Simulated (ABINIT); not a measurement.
Crystal: TePd.

```
Te Pd
1.0
     4.15210    0.00000    0.00000
    -2.07605    3.59582    0.00000
     0.00000    0.00000    5.67190
Te Pd
2 2
Direct
  0.66667 0.33333 0.75000
  0.33333 0.66667 0.25000
  0.00000 0.00000 0.50000
  0.00000 0.00000 0.00000
```

* Program: ABINIT 10.8.3 (patched build)
* Task: relaxation of cell and atoms
* Functional: PBE
* Dispersion: D3
* Potentials or basis: JTH PAW PBE v2.0
* Cutoff: 599 eV
* k mesh: 4 × 4 × 3
* Occupations: fermi-dirac, width 0.05 eV
* Spin: no spin polarisation

At the start: pressure 2.1 GPa; volume 21.17 Å³/atom.

Q: Where does the relaxation end?

A: Over 8 steps the energy falls by 3.0 meV/atom and the volume is 21.57 Å³/atom (+1.9 %); space group P6_3/mmc (No. 194, to 0.05 Å).

The path:
```
step  energy change (eV)  largest force (eV/Å)  pressure (GPa)  volume (Å³)
   1              0.0000                0.0000            2.10        84.68
   2             -0.0031                0.0000            1.75        84.93
   3             -0.0105                0.0000            0.02        86.26
   4             -0.0114                0.0000           -0.03        86.30
   5             -0.0113                0.0000           -0.11        86.36
   6             -0.0101                0.0000           -0.15        86.39
   7             -0.0114                0.0000           -0.12        86.36
   8             -0.0120                0.0000           -0.04        86.29
```

Final structure:
```yaml
crystal:
  lattice:
    - [4.18904, 0.00000, 0.00000]
    - [-2.09452, 3.62781, 0.00000]
    - [0.00000, 0.00000, 5.67810]
  atoms:
    - { symbol: Te, position: [0.66667, 0.33333, 0.75000] }
    - { symbol: Te, position: [0.33333, 0.66667, 0.25000] }
    - { symbol: Pd, position: [0.00000, 0.00000, 0.50000] }
    - { symbol: Pd, position: [0.00000, 0.00000, 0.00000] }
```

Caveat: the k mesh is coarse (spacing up to 0.44 Å⁻¹), so the values aren't converged; the log and the count of SCF iterations are those of the last ABINIT call alone; pairwise dispersion overbinds metals, which lowers pressure and volume.

The PBE+D3 cell relaxation behind this (4 atoms in its input) took 7.1 min on one thread of Arm Neoverse V2. The host was shared with other jobs.
